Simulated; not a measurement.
Input and command of a calculation (plane waves; scalar-relativistic PAW potentials unless the input names others):

```yaml
crystal:
  lattice:
    - [3.8679257556, 0.0, 0.0106390737]
    - [0.0, 3.8679403874, 0.0]
    - [-1.9281036472, 0.0, 2.1247565054]
  atoms:
    - { symbol: Al, position: [0.0, 0.0, 0.0] }
    - { symbol: Al, position: [0.5, 0.5, 0.0] }
basis:
  ecutwfc: 420
kpoints:
  mp_grid: { grid: [9, 9, 16] }
hamiltonian:
  xc: pbe
scf:
  occupations: { method: gaussian, width: 0.1 }
  mixing: { algorithm: anderson, beta: 0.005, ndim: 1 }
  max_iter: 60
output:
  forces: true
  eigenvalues: true
  stress: true
```

```bash
dft run input.yaml --threads 4 --pin off --max-ram 8192MiB --backend cpu --events-out ev --progress --plain --runs-dir out
```

Abridged log:
```
Basis set: ecut = 420 eV, 621 PW (Γ), exchange–correlation on 54×54×40 points (8 copies of the dense FFT grid, shifted against one another)
Bands: 7, of which v1, the nominal top of the filled ones, is band 3 counted from 1 (2 counted from 0)
Symmetry: 8 space group operations
k-points: 365 of 1296
SCF iter   1: F=—  HF=-1074.969605 eV  |F-HF|=—  |Δ(HF+E_count)|=         —  Δρ=5.10e-4  dr2=2.91e-5  ethr=1.77e-3  ⟨swp⟩=5.0  Hψ=20089  notcnv=0
SCF iter   2: F=—  HF=-1074.969647 eV  |F-HF|=—  |Δ(HF+E_count)|=   4.16e-5  Δρ=5.06e-4  dr2=2.82e-5  ethr=4.86e-7  ⟨swp⟩=1.9  Hψ=5965  notcnv=0
SCF iter   3: F=—  HF=-1074.969648 eV  |F-HF|=—  |Δ(HF+E_count)|=   6.97e-7  Δρ=5.04e-4  dr2=2.80e-5  ethr=4.70e-7  ⟨swp⟩=1.0  Hψ=2479  notcnv=0
SCF iter   4: F=—  HF=-1074.969648 eV  |F-HF|=—  |Δ(HF+E_count)|=   6.80e-7  Δρ=5.02e-4  dr2=2.77e-5  ethr=4.66e-7  ⟨swp⟩=1.0  Hψ=2479  notcnv=0
SCF iter   5: F=—  HF=-1074.969649 eV  |F-HF|=—  |Δ(HF+E_count)|=   6.73e-7  Δρ=5.00e-4  dr2=2.75e-5  ethr=4.62e-7  ⟨swp⟩=1.0  Hψ=2479  notcnv=0
SCF iter   6: F=—  HF=-1074.969650 eV  |F-HF|=—  |Δ(HF+E_count)|=   6.67e-7  Δρ=4.97e-4  dr2=2.73e-5  ethr=4.59e-7  ⟨swp⟩=1.0  Hψ=2479  notcnv=0
SCF iter   7: F=—  HF=-1074.969650 eV  |F-HF|=—  |Δ(HF+E_count)|=   6.60e-7  Δρ=4.95e-4  dr2=2.71e-5  ethr=4.55e-7  ⟨swp⟩=1.0  Hψ=2479  notcnv=0
SCF iter   8: F=—  HF=-1074.969651 eV  |F-HF|=—  |Δ(HF+E_count)|=   6.54e-7  Δρ=4.93e-4  dr2=2.69e-5  ethr=4.51e-7  ⟨swp⟩=1.0  Hψ=2479  notcnv=0
   ...
SCF iter  27: F=—  HF=-1074.969662 eV  |F-HF|=—  |Δ(HF+E_count)|=   5.45e-7  Δρ=4.54e-4  dr2=2.31e-5  ethr=3.87e-7  ⟨swp⟩=1.0  Hψ=2479  notcnv=0
SCF iter  28: F=—  HF=-1074.969663 eV  |F-HF|=—  |Δ(HF+E_count)|=   5.39e-7  Δρ=4.52e-4  dr2=2.29e-5  ethr=3.84e-7  ⟨swp⟩=1.0  Hψ=2479  notcnv=0
SCF iter  29: F=—  HF=-1074.969663 eV  |F-HF|=—  |Δ(HF+E_count)|=   5.34e-7  Δρ=4.50e-4  dr2=2.27e-5  ethr=3.81e-7  ⟨swp⟩=1.0  Hψ=2479  notcnv=0
SCF iter  30: F=—  HF=-1074.969664 eV  |F-HF|=—  |Δ(HF+E_count)|=   5.29e-7  Δρ=4.48e-4  dr2=2.25e-5  ethr=3.78e-7  ⟨swp⟩=1.0  Hψ=2479  notcnv=0
SCF iter  31: F=—  HF=-1074.969665 eV  |F-HF|=—  |Δ(HF+E_count)|=   5.24e-7  Δρ=4.47e-4  dr2=2.23e-5  ethr=3.75e-7  ⟨swp⟩=1.4  Hψ=7092  notcnv=0
Mixer restart at iter 31: flushing history
iteration 31: the SCF's residuals had fallen too slowly under its mixing. It goes on by minimising its free energy, and can end on another state than longer mixing would; under `scf.algorithm: density_mixing` no SCF does so, but by `scf.convergence.dm_fallback`
SCF iter  32: F=—  HF=-1074.969719 eV  |F-HF|=—  |Δ(HF+E_count)|=   5.43e-5  Δρ=2.11e-5  dr2=1.28e-7  ethr=3.72e-7  ⟨swp⟩=1.3  Hψ=20813  notcnv=0
SCF iter  33: F=-1074.969719 eV  HF=-1074.969719 eV  |F-HF|=1.33e-10  |Δ(HF+E_count)|=   2.81e-8  Δρ=9.01e-7  dr2=2.07e-10  ethr=1.67e-9  ⟨swp⟩=1.9  Hψ=7760  notcnv=0
SCF iter  34: F=-1074.969719 eV  HF=-1074.969719 eV  |F-HF|=1.33e-10  |Δ(HF+E_count)|=  6.82e-13  Δρ=9.02e-7  dr2=2.07e-10  ethr=3.44e-12  ⟨swp⟩=1.0  Hψ=8355  notcnv=0
SCF 1 converged in 34 iterations: F = -1074.969719 eV  dr2 = 2.07e-10
SCF converged after 34 iterations
Free energy (F): -1074.969719 eV
Harris-Foulkes:  -1074.969719 eV  (|F-HF|=1.33e-10)
Internal energy: -1074.967192 eV  (E = F + TS)
E sigma→0 (E₀):  -1074.968455 eV
Entropy (-TS):   -0.002527 eV (-1.263 meV/atom)
Fermi energy:    8.317525 eV
--- Forces (eV/Å), atoms counted from 1 ---
  atom   1  Al     0.00000000     0.00000000     0.00000000
  atom   2  Al     0.00000000     0.00000000     0.00000000
--- Stress (GPa, compression-positive) ---
        5.347973       0.000000       0.007041
        0.000000       5.637735       0.000000
        0.007041       0.000000       0.016468
  P = ⅓ Tr σ = 3.6674 GPa (36.674 kbar)
```

One setting here is unusual or wrong in general: mixing far too weak (scf.mixing: not typed → {"algorithm": "anderson", "beta": 0.005, "ndim": 1}). For this cell it did little harm to the result: the run converged in 34 SCF iterations (reference: 6) with an energy at zero smearing within 0.01 meV/atom of the reference's, pressure 3.67 GPa, largest force 0.000 eV/Å, no gap on the mesh. A reference run from the same start on usual settings converged with pressure 3.67 GPa, largest force 0.000 eV/Å, no gap on the mesh.

The run took 2.9 s on 4 threads of Intel(R) Xeon(R) 6975P-C (Granite Rapids), on a shared host, peak memory 0.48 GiB.